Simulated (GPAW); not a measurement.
Crystal: MnS.

```
CELL_PARAMETERS angstrom
0.00000 2.60450 2.60450
2.60450 0.00000 2.60450
2.60450 2.60450 0.00000
ATOMIC_POSITIONS crystal
Mn 0.00000 0.00000 0.00000
S 0.50000 0.50000 0.50000
```

```yaml
Program: GPAW 26.7.0
Task: relaxation of cell and atoms
Functional: BLYP
Dispersion: D4
Potentials_or_basis: PAW data sets generated in the run's folder for this functional
Cutoff: 600 eV
Basis: pw
k_mesh: 9 × 9 × 9
Occupations: fermi-dirac, width 0.05 eV
Spin: collinear spin, ferromagnetic start
Starting_moments: "[4.0, 0.0] μB"
```

At the start: pressure -5.5 GPa; volume 17.67 Å³/atom.

Problem. Where does the relaxation end?

Solution. Over 5 steps the energy falls by 44.2 meV/atom and the volume is 15.32 Å³/atom (-13.3 %); space group Fm-3m (No. 225, to 0.05 Å); moment 3.98 μB per cell.

The path:
| step | energy change (eV) | largest force (eV/Å) | pressure (GPa) | volume (Å³) |
| --- | --- | --- | --- | --- |
| 1 | 0.0000 | 0.0000 | -5.54 | 35.33 |
| 2 | -0.0146 | 0.0000 | -5.06 | 34.88 |
| 3 | -0.0872 | 0.0000 | -0.80 | 30.94 |
| 4 | -0.0880 | 0.0000 | 0.78 | 30.34 |
| 5 | -0.0884 | 0.0000 | -0.07 | 30.63 |

Final structure:
```cif
data_structure
_symmetry_space_group_name_H-M 'P 1'
_symmetry_Int_Tables_number 1
_cell_length_a 3.5121
_cell_length_b 3.5121
_cell_length_c 3.5121
_cell_angle_alpha 60.000
_cell_angle_beta 60.000
_cell_angle_gamma 60.000
_cell_volume 30.63
loop_
_atom_site_label
_atom_site_type_symbol
_atom_site_fract_x
_atom_site_fract_y
_atom_site_fract_z
_atom_site_occupancy
Mn1 Mn 0.00000 0.00000 0.00000 1
S1 S 0.50000 0.50000 0.50000 1
```

Caveat: each step starts from the last one's moments, so a moment once lost doesn't come back; the real-space grid changes only in steps as the cell moves; the volume moved by -13 % from the deposited cell, more than functionals usually miss; a cell with one magnetic atom can't hold antiferromagnetic order, which such compounds often take; pairwise dispersion overbinds metals, which lowers pressure and volume.

The BLYP+D4 cell relaxation behind this (2 atoms in its input) took 4.9 min (wall time) on one thread of Arm Neoverse V1. The host was shared with other jobs.
